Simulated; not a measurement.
**LuGeAu: frozen-core PAW against all-electron methods**

```xyz
6
Lattice="4.3775 0.0000 0.0000 -2.1888 3.7910 0.0000 0.0000 0.0000 7.1138" Properties=species:S:1:pos:R:3 pbc="T T T"
Lu    0.0000    0.0000    7.0718
Lu    0.0000    0.0000    3.5149
Ge    0.0000    2.5274    2.0530
Ge    2.1888    1.2637    5.6099
Au    0.0000    2.5274    4.9797
Au    2.1888    1.2637    1.4228
```

Atom numbers follow the list: Lu1, Lu2, Ge3, Ge4, Au5, Au6.

The cell is COD entry 1510166, as deposited and not checked against the literature; nothing was relaxed.

Spin–orbit coupling is left out, though it moves levels of the heavy atoms by tenths of an eV or more.

All numbers are computed: DFT, PBE, PAW with the program's default frozen-core files, scalar-relativistic; DFT, PBE, all-electron PAW with datasets made for the crystal, scalar-relativistic; DFT, PBE, all-electron LAPW, scalar-relativistic.

For PAW: a Γ-centred 9×9×5 k mesh, Fermi–Dirac smearing of 0.05 eV, cutoff 420 eV, no spin polarisation. The crystal-made all-electron datasets (AE datasets) take a cutoff of 340 eV at this cell. LAPW targets a basis error of 0.5 meV/atom. The runs share mesh, smearing and spin set-up. Plane-wave (PAW) pressures include the program's estimate of the Pulay term.

Stress and pressure are positive in compression.

No spin–orbit coupling: at heavy atoms the gradients can be off by tens of per cent for that reason.

In a metal, gradients converge slowly with the k mesh: the values move by tens of per cent from one mesh to another, at times in sign, so only the comparison on one mesh counts.

Levels count from the Fermi level.

| quantity | PAW | AE datasets | LAPW |
| --- | --- | --- | --- |
| pressure (GPa) | 4.07 | 4.08 | 4.08 |
| stress xx (GPa) | 4.73 | 4.75 | 4.75 |
| stress zz (GPa) | 2.75 | 2.75 | 2.75 |
| force on Ge3, z (eV/Å) | 0.025 | 0.024 | 0.024 |
| force on Au5, z (eV/Å) | -0.025 | -0.024 | -0.024 |
| highest filled level at M (eV) | -0.007 | -0.006 | -0.006 |
| lowest empty level at M (eV) | 0.616 | 0.615 | 0.615 |
| highest filled level at Γ (eV) | -0.447 | -0.448 | -0.448 |
| lowest empty level at Γ (eV) | 0.442 | 0.442 | 0.441 |
| highest filled level at H (eV) | -1.554 | -1.555 | -1.555 |
| lowest empty level at H (eV) | 0.752 | 0.751 | 0.751 |
| field gradient Vzz at Lu1 (10²¹ V/m²) | -0.68 | -0.69 | – |
| field gradient Vzz at Ge3 (10²¹ V/m²) | 5.01 | 5.05 | – |
| field gradient Vzz at Au5 (10²¹ V/m²) | ? | ? | – |

Fill in "PAW" for the row "field gradient Vzz at Au5 (10²¹ V/m²)".

9.14.

Give the missing entry: row "field gradient Vzz at Au5 (10²¹ V/m²)", column "AE datasets".

9.59.

Run times: 3 timed runs behind this (inputs of 6 atoms) needed 73 s to 6.4 min of wall time each, on 2 threads (processor not recorded). The program was a development build.
